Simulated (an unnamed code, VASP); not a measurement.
## CoO2: VASP beside the unnamed code

Contents of INCAR:

```
ALGO = Normal
EDIFF = 1E-7
ENCUT = 520
GGA = PE
ISIF = 2
ISMEAR = 0
ISPIN = 2
LASPH = T
LCHARG = F
LMAXMIX = 4
LORBIT = 11
LREAL = F
LWAVE = F
MAGMOM = 3 0 0
NBANDS = 22
NELM = 150
PREC = Accurate
SIGMA = 0.1
```

File KPOINTS:

```
k-points
0
Gamma
  6 6 2
```

POSCAR

```
CoO2
1.0
    2.4118435599     -1.3875259353      0.0000000000
    2.4118435599      1.3875259353      0.0000000000
   -1.5885917933      0.0000000000      8.3478301002
Co O
1 2
Direct
    0.0000000000      0.0000000000      0.0000000000
    0.6299362400      0.6299362400      0.8878767600
    0.3700637600      0.3700637600      0.1121232400
```

Input for the unnamed code:

```yaml
crystal:
  lattice:
    - [2.4118435599, -1.3875259353, 0.0]
    - [2.4118435599, 1.3875259353, 0.0]
    - [-1.5885917933, 0.0, 8.3478301002]
  atoms:
    - { symbol: Co, position: [0.0, 0.0, 0.0], spin: 3.0 }
    - { symbol: O, position: [0.62993624, 0.62993624, 0.88787676] }
    - { symbol: O, position: [0.37006376, 0.37006376, 0.11212324] }
basis:
  ecutwfc: 420
kpoints:
  mp_grid: { grid: [6, 6, 2] }
hamiltonian:
  xc: pbe
scf:
  occupations: { method: gaussian, width: 0.1 }
  lower_state_search: "off"
output:
  forces: true
  stress: true
  eigenvalues: true
  populations: true
magnetization:
  spin_polarized: true
```

The cell comes from a database or a generator and needn't be the stable form of this composition.

Alike in both runs: task single point; functional PBE; k mesh 6 × 6 × 2; occupations gaussian, width 0.1 eV; collinear spin.

|  | VASP | unnamed code |
| --- | --- | --- |
| version | VASP 6.6.1 | unnamed code |
| potentials or method | VASP PAW PBE potentials, release 64 (Co, O) | scalar-relativistic, plane waves, PAW |
| plane-wave cutoff (eV) | 520 | 420 |
| valence electrons in the cell | 21 | 29 |

|  | VASP | unnamed code | unnamed code less VASP |
| --- | --- | --- | --- |
| gap on the k mesh at the Fermi level (eV) | none | none | - |
| pressure (GPa) | 3.3 | 3.2 | -0.04 |
| largest component of the traceless stress (GPa) | 1.71 | 1.65 | -0.063 |
| rms of the force components (eV/Å) | 0.149 | 0.139 | -0.0098 |
| net moment per atom (μB) | 0.33 | 0.33 | 0.000 |
| size of the moment on the site where the two differ most (μB) | 0.76 | 0.71 | -0.048 |

Site moments also hang on the region over which each program counts them. Atom by atom the forces differ by 0.010 eV/Å (rms over components). A gap of «none» marks a metal or a gap that the smearing closes. The functional is the same, so the differences come from potentials, cutoffs and numerics. The two sets of potentials don't hold the same shells in valence.

Caveats: the k mesh is coarse (spacing up to 0.44 Å⁻¹), so the values aren't converged; a cell with one magnetic atom can't hold antiferromagnetic order, which such compounds often take; semilocal functionals often make such compounds metallic where correlation or magnetic order opens a gap, which also shifts bond lengths. With open d or f shells a metallic result of PBE can be an artefact of self-interaction; +U or a hybrid may open a gap.

How long it took:

|  | VASP | unnamed code |
| --- | --- | --- |
| wall time | not given | 12 s |
| run on | 1 core | 1 thread |
| processor | Intel Xeon 6975P-C (Granite Rapids) | not recorded |
| launch command | `mpirun -np 1 vasp_std > vasp.out` | `dft run input.yaml --threads 1 --pin off --max-ram 1331MiB --backend cpu --events-out ev --progress --plain --runs-dir out` |

Each run was timed once on a shared host, so it is rough. A time includes anything else that the run computed. The unnamed code was a development build. These times show the scale of the cost.
